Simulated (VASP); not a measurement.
Crystal: In2Au.

```
Au In
1.0
     0.00000    3.25100    3.25100
     3.25100    0.00000    3.25100
     3.25100    3.25100    0.00000
Au In
1 2
Direct
  0.00000 0.00000 0.00000
  0.75000 0.75000 0.75000
  0.25000 0.25000 0.25000
```

* Program: VASP 6.6.1
* Task: relaxation of cell and atoms
* Functional: RPBE
* Dispersion: D3(BJ)
* Potentials or basis: VASP PAW PBE potentials, release 64 (Au, In_d)
* Cutoff: 600 eV
* k mesh: 7 × 7 × 7
* Occupations: fermi-dirac, width 0.05 eV
* Spin: no spin polarisation

At the start: pressure -11.5 GPa; volume 22.91 Å³/atom.

Problem. How do energy, volume and symmetry change on relaxing?

Solution. Over 4 steps the energy falls by 114.3 meV/atom and the volume is 20.19 Å³/atom (-11.9 %); space group Fm-3m (No. 225, to 0.05 Å).

Step by step:
| step | energy change (eV) | largest force (eV/Å) | pressure (GPa) | volume (Å³) |
| --- | --- | --- | --- | --- |
| 1 | 0.0000 | 0.0000 | -11.49 | 68.72 |
| 2 | 0.0784 | 0.0000 | 22.17 | 53.64 |
| 3 | -0.3425 | 0.0000 | -0.40 | 60.71 |
| 4 | -0.3428 | 0.0000 | -0.08 | 60.56 |

Final structure:
```xyz
3
Lattice="0.0000 3.1169 3.1169 3.1169 0.0000 3.1169 3.1169 3.1169 0.0000" Properties=species:S:1:pos:R:3 pbc="T T T"
Au    6.2337    6.2337    6.2337
In    4.6753    4.6753    4.6753
In    1.5584    1.5584    1.5584
```

Caveat: the PAW data sets were made with another functional, which shifts forces and pressure a little; the volume moved by -12 % from the deposited cell, more than functionals usually miss; pairwise dispersion overbinds metals, which lowers pressure and volume.

Time and hardware: the RPBE+D3(BJ) cell relaxation behind this (3 atoms in its input) took 3.5 min of wall time on one MPI rank of AMD EPYC 7R43 (Zen 3). Launch command: `mpirun -np 1 vasp_std > vasp.out`. The host was shared with other jobs, which can slow a run.
